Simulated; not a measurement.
**Strain response of TiFe**

All numbers below come from DFT PBEsol, scalar-relativistic, plane waves, PAW. (420 eV cutoff, 18×18×18 k-mesh, Gaussian smearing of 0.10 eV, no spin polarisation)

The relaxed crystal:

```xyz
2
Lattice="2.9164 0.0000 0.0000 0.0000 2.9164 0.0000 0.0000 0.0000 2.9164" Properties=species:S:1:pos:R:3 pbc="T T T"
Ti    1.4582    1.4582    1.4582
Fe    0.0000    0.0000    0.0000
```

Deformation: biaxial strain in the a-b plane, with the length and tilt of c and the atoms relaxed, all within the symmetry that the strain leaves. Energies are extrapolated to zero smearing.

```csv
strain (%),ΔE (meV/atom),a (Å),b (Å),c (Å)
-3.0,34.2,2.829,2.829,2.969
-2.0,14.9,2.858,2.858,2.949
-1.0,3.7,2.887,2.887,2.932
+0.0,0.0,2.916,2.916,2.916
+1.0,3.6,2.946,2.946,2.902
+2.0,14.1,2.975,2.975,2.888
+3.0,31.0,3.004,3.004,2.875
```

**Question.** What stiffness (1/V) d²E/dε² at zero strain does a cubic fit over all points give?

**Answer.** A cubic fit gives (1/V) d²E/dε² = 936 GPa at zero strain (twice the biaxial modulus).

**Question.** How does the free axis c answer a small strain?

**Answer.** Between the innermost points its strain is -0.52 times the applied one.

Wall time of the runs with 2 atoms in the input, where recorded: PBEsol single point, 5 s on one thread of Arm Neoverse V1; PBEsol cell relaxation (6 runs), 34 to 52 s each on one thread of Arm Neoverse V2. The times give a sense of scale, and aren't a controlled comparison. The hosts were shared, so the times are rough. The program was a development build.
